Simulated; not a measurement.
**Phonon spectrum of Ta2C**

These are results of DFT PBE, scalar-relativistic, plane waves, PAW, not measurements. Settings: 420 eV plane-wave cutoff, Γ-centred 18×18×8 mesh, Fermi-Dirac smearing of 0.15 eV. No spin polarisation. Phonons by linear response, acoustic sum rule imposed.

Relaxed structure:
```xyz
3
Lattice="3.1229 0.0000 0.0000 -1.5614 2.7045 0.0000 0.0000 0.0000 4.9608" Properties=species:S:1:pos:R:3 pbc="T T T"
Ta    0.0000    1.8030    1.2533
Ta    1.5614    0.9015    3.7076
C     0.0000    0.0000    0.0000
```

In a metal, frequencies and elastic constants depend on the k mesh and the smearing, soft modes and shear constants most. Some empty bands missed the eigensolver's threshold. Spin–orbit coupling is left out, which matters for heavy elements. The q mesh is coarse, so values between its points are rough.

Force constants from linear response on a 3×3×2 q mesh.

Path: Γ–M–K–Γ–A–L–H–A | L–M | H–K. Distance along the path (Å⁻¹), then the branches (cm⁻¹, negative for imaginary):
```
0.000  0 0 0 124 124 212 625 645 645
0.290  47 52 86 129 138 208 621 644 644
0.581  92 95 138 147 164 198 613 646 647
0.871  123 128 145 170 181 197 607 650 656
1.162  134 146 147 166 182 205 605 652 660
1.329  136 147 150 165 181 204 605 654 661
1.497  144 148 158 162 178 202 607 658 663
1.665  150 153 159 166 173 198 608 662 665
1.832  154 154 160 169 169 197 608 665 665
2.168  137 145 156 170 176 196 608 658 661
2.503  100 114 142 161 167 195 611 648 649
2.838  53 62 97 130 141 207 620 644 644
3.174  0 0 0 124 124 212 625 645 645
3.332  26 26 51 124 124 210 627 644 644
3.490  48 48 98 124 124 205 630 642 642
3.649  64 64 123 123 136 194 634 640 640
3.807  70 70 122 122 155 184 635 640 640
4.097  81 101 124 126 158 185 631 639 641
4.388  104 127 134 140 170 189 620 643 647
4.678  125 133 140 151 184 202 609 652 657
4.968  137 138 139 149 189 209 604 656 662
5.136  137 138 145 152 188 208 603 658 663
5.304  138 138 154 163 187 204 601 662 666
5.471  138 138 164 175 184 198 599 666 668
5.639  138 138 169 182 182 194 598 669 669
5.974  131 142 153 168 183 198 603 661 663
6.310  113 131 138 149 173 190 616 647 650
6.645  84 108 124 127 159 185 630 640 641
6.981  70 70 122 122 155 184 635 640 640
7.060  136 139 140 150 189 209 604 657 662
7.218  135 140 143 154 187 208 604 658 659
7.376  134 143 145 161 184 207 604 656 659
7.535  134 146 147 166 183 206 605 653 660
7.614  138 138 169 182 182 194 598 669 669
7.772  140 140 168 181 181 195 599 668 668
7.930  145 145 164 177 177 196 603 667 667
8.089  151 151 161 172 172 197 607 665 665
8.247  154 154 160 169 169 197 608 665 665
```

Cost: 1 run of about 32 core-minutes, on Intel Xeon Platinum 8259CL (Skylake/Cascade Lake) (shared hosts).